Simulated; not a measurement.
A run of the program is set up as follows.

The input input.yaml:

```yaml
crystal:
  lattice:
    - [0.0, 2.5450727058, 2.5450727058]
    - [2.5450727058, 0.0, 2.5450727058]
    - [2.5450727058, 2.5450727058, 0.0]
  atoms:
    - { symbol: Zr, position: [0.0, 0.0, 0.0] }
    - { symbol: O, position: [0.75, 0.75, 0.75] }
    - { symbol: O, position: [0.25, 0.25, 0.25] }
kpoints:
  mp_grid: { grid: [9, 9, 9] }
  band_path:
    path:
      - [0.0, 0.0, 0.0]
      - [0.5, 0.0, 0.5]
      - [0.5, 0.25, 0.75]
      - [0.375, 0.375, 0.75]
      - [0.0, 0.0, 0.0]
      - [0.5, 0.5, 0.5]
      - [0.625, 0.25, 0.625]
      - [0.5, 0.25, 0.75]
    npoints: 10
scf:
  occupations: { method: fermi_dirac, width: 0.05 }
hamiltonian:
  xc: pbesol
  pseudopotentials: { kind: all_electron, lapw: { basis_error: 0.002 } }
output:
  forces: true
  stress: true
  eigenvalues: true
```

Potentials or basis: all-electron LAPW, scalar-relativistic.

Launch:

```console
$ dft run input.yaml --threads 2 --pin off --max-ram 6144MiB --backend cpu --events-out ev --progress --plain --runs-dir out
```

Q: What does it give for the band gap on the k mesh?

A: 3.34 eV, indirect (least direct gap 3.83 eV).

Q: What does it give for the pressure?

A: -3.8 GPa.

Levels at the corners of the path, in eV from the valence-band top:
```tsv
point	band 17	band 18	band 19	band 20	band 21	band 22	band 23	band 24	band 25	band 26
Γ	-5.28	-5.28	-0.54	-0.54	-0.54	3.29	3.29	6.37	9.40	9.40
X	-3.18	-3.18	-1.52	-1.52	0.00	3.71	4.70	5.83	7.29	7.29
W	-4.72	-2.40	-2.40	-1.39	-0.20	4.38	4.54	6.28	6.28	7.43
K	-3.66	-3.11	-2.23	-1.22	-0.34	3.96	4.71	6.15	6.70	7.56
Γ	-5.28	-5.28	-0.54	-0.54	-0.54	3.29	3.29	6.37	9.40	9.40
L	-4.27	-2.57	-2.51	-1.66	-1.66	3.94	3.94	6.09	8.48	8.48
U	-3.66	-3.11	-2.23	-1.22	-0.34	3.96	4.71	6.15	6.70	7.56
W	-4.72	-2.40	-2.40	-1.39	-0.20	4.38	4.54	6.28	6.28	7.43
```

The PBEsol band structure behind this (3 atoms in its input) took 8.6 s of wall time on 2 threads of Arm Neoverse V2, with a peak memory of 0.3 GiB. The host was shared, so the time is rough. The program was a development build.
